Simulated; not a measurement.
**TePd: the effect of functional**

TePd:

```xyz
4
Lattice="4.2335 0.0000 0.0000 -2.1168 3.6663 0.0000 0.0000 0.0000 5.7831" Properties=species:S:1:pos:R:3 pbc="T T T"
Te    2.1168    1.2221    4.3374
Te    0.0000    2.4442    1.4458
Pd    0.0000    0.0000    2.8916
Pd    0.0000    0.0000    0.0000
```

The cell isn't the ideal one: volume scaled by 1.06.

Alike in all runs:

| Quantity | Value |
| --- | --- |
| Program | unnamed code |
| Task | single point |
| Potentials or basis | all-electron LAPW, scalar-relativistic |
| Cutoff | 226 eV (chosen from the basis error) |
| Basis error allowed | 0.002 eV/atom |
| k mesh | 7 × 7 × 5 |
| Occupations | fermi-dirac, width 0.05 eV |
| Spin | no spin polarisation |

Problem. One run gave: pressure -6.3 GPa. Which functional did it use?
A. r2SCAN
B. PBEsol
C. LDA

Solution. B.

```csv
functional,pressure (GPa)
LDA,-8.8
PBEsol,-6.3
r2SCAN,-3.0
```

Wall time of the runs with 4 atoms in the input: LDA single point, 13 s; PBEsol single point, 14 s; r2SCAN single point, 17 s. They ran on 2 threads of Arm Neoverse V1. This isn't a like-for-like benchmark. The hosts were shared, and the program was a development build.
